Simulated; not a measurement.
input.yaml for SrFeO3

```yaml
crystal:
  lattice:
    - [3.8288137933, 0.0, 0.0]
    - [0.0, 3.8288137933, 0.0]
    - [0.0, 0.0, 3.8288137933]
  atoms:
    - { symbol: Sr, position: [0.0, 0.0, 0.0] }
    - { symbol: Fe, position: [0.5, 0.5, 0.5], spin: 2.9 }
    - { symbol: O, position: [0.0, 0.5, 0.5], spin: 0.15 }
    - { symbol: O, position: [0.5, 0.0, 0.5], spin: 0.15 }
    - { symbol: O, position: [0.5, 0.5, 0.0], spin: 0.15 }
total_charge: -2
basis:
  ecutwfc: 420
kpoints:
  mp_grid: { kspacing: 0.52 }
hamiltonian:
  xc: pbesol
scf:
  occupations: { method: cold, width: 0.015 }
  lower_state_search: "off"
output:
  forces: true
  stress: true
  eigenvalues: true
  populations: true
magnetization:
  spin_polarized: true
```

Command:

```bash
dft run input.yaml --threads 1 --pin off --max-ram 1331MiB --backend cpu --events-out ev --progress --plain --runs-dir out
```

Output, shortened (HF is the Harris–Foulkes energy, dr2 the density residual in eV):

```text
Pseudopotential: Sr, paw, valence charge 10, recommended cutoff 420 eV (normal)
Pseudopotential: Fe, paw, valence charge 16, recommended cutoff 420 eV (normal)
Pseudopotential: O, paw, valence charge 6, recommended cutoff 420 eV (normal)
Crystal: 5 atoms, lattice volume = 56.130 Å³
Basis set: ecut = 420 eV, 1045 PW (Γ), exchange–correlation on 54×54×54 points (8 copies of the dense FFT grid, shifted against one another)
Bands: 30, of which v1, the nominal top of the filled ones, is band 23 counted from 1 (22 counted from 0)
Symmetry: 48 space group operations
Space group: Pm-3m (ITA 221), of the structure as read, at distance tolerance 3.8e-5 Å
k-points: 10 of 64
PAW frozen core: Sr, regenerated for the run's functional, and the local potential with it (the file was generated under x = pbe(κ = 0.804, μ = 0.2195), c = pbe(β = 0.0667))
PAW frozen core: Fe, regenerated for the run's functional, and the local potential with it (the file was generated under x = pbe(κ = 0.804, μ = 0.2195), c = pbe(β = 0.0667))
PAW frozen core: O, regenerated for the run's functional, and the local potential with it (the file was generated under x = pbe(κ = 0.804, μ = 0.2195), c = pbe(β = 0.0667))
Initial density: superposition of atomic densities
Starting moments: Σ|m| = 3.35 μB on 4 of 5 sites
SCF iter   1: HF=-9609.924776 eV  Δρ=2.79e-1 (↑2.79e-1 ↓1.68e-1) dr2=1.31e2  dr2_m=1.92e0  M=2.026 μB ∫|m|=2.178 μB
spin=Collinear: Resta preconditioning applied to the charge; magnetization (m = ρ↑ − ρ↓) channel mixes plain (no charge-response kernel on spin).
SCF iter   2: HF=-9605.766723 eV  S|Δr|=    0.00e0  Δρ=1.94e-1 (↑9.00e-2 ↓1.94e-1) dr2=3.45e1  dr2_m=2.01e0  M=1.375 μB ∫|m|=1.442 μB
SCF iter   3: HF=-9600.624471 eV  S|Δr|=    0.00e0  Δρ=5.41e-2 (↑3.01e-2 ↓5.41e-2) dr2=8.29e-1  dr2_m=6.16e-1  M=1.375 μB ∫|m|=1.525 μB
SCF iter   4: HF=-9600.696438 eV  S|Δr|=    0.00e0  Δρ=3.39e-2 (↑2.61e-2 ↓3.39e-2) dr2=2.18e-1  dr2_m=3.24e-1  M=1.375 μB ∫|m|=1.518 μB
   ...
SCF iter  13: HF=-9600.894836 eV  S|Δr|=    0.00e0  Δρ=8.17e-5 (↑1.80e-5 ↓8.17e-5) dr2=4.05e-6  dr2_m=1.12e-6  M=1.375 μB ∫|m|=1.521 μB
SCF iter  14: HF=-9600.894836 eV  S|Δr|=    0.00e0  Δρ=2.38e-5 (↑1.48e-5 ↓2.38e-5) dr2=2.50e-7  dr2_m=1.24e-7  M=1.375 μB ∫|m|=1.521 μB
SCF iter  15: F=-9600.894836 eV  HF=-9600.894836 eV  S|Δr|=    0.00e0  Δρ=3.31e-6 (↑3.31e-6 ↓3.08e-6) dr2=1.93e-8  dr2_m=3.65e-10  M=1.375 μB ∫|m|=1.521 μB
SCF 1 converged in 15 iterations: F = -9600.894836 eV  dr2 = 1.93e-8
this state was not tested for a lower state beside it, because cold or Methfessel-Paxton smearing, or corrected tetrahedra, fill the levels in a way that the test cannot read (fill_not_monotonic; see scf.lower_state_search)
SCF converged after 15 iterations
Magnetization: 1.3750 μB (23.6875 up, 22.3125 down)
Absolute magnetization: 1.5246 μB (∫|ρ↑−ρ↓|, with the PAW one-centre terms)
Per-site moments (μB) at R_I (Å): [(-0.0152, 1.1167), (1.2412, 0.7896), (0.0143, 0.7896), (0.0143, 0.7896), (0.0143, 0.7896)]
Free energy (F): -9600.894836 eV
E sigma→0 (E₀):  -9600.894712 eV
Entropy (-TS):   -0.000374 eV (-0.075 meV/atom)
Fermi energy:    14.431486 eV
--- Forces (eV/Å), atoms counted from 1 ---
  atom   1  Sr    -0.00000000     0.00000000     0.00000000
  atom   2  Fe     0.00000000    -0.00000000    -0.00000000
  atom   3  O      0.00000000     0.00000000     0.00000000
  atom   4  O      0.00000000     0.00000000    -0.00000000
  atom   5  O     -0.00000000    -0.00000000    -0.00000000
--- Stress (GPa, compression-positive) ---
      -27.543183       0.000000      -0.000000
       -0.000000     -27.543183       0.000000
       -0.000000       0.000000     -27.543183
  P = ⅓ Tr σ = -27.5432 GPa (-275.432 kbar)
```

These settings were drawn at random to show what each does; none of the numbers is a converged property of the crystal. The charged cell sits in a uniform compensating background.

Wall times with 5 atoms in the input: PBE single point, 11 s; PBEsol single point, 14 s. They ran on one thread (processor not recorded). Each time covers all that its run computed. The program was a development build.
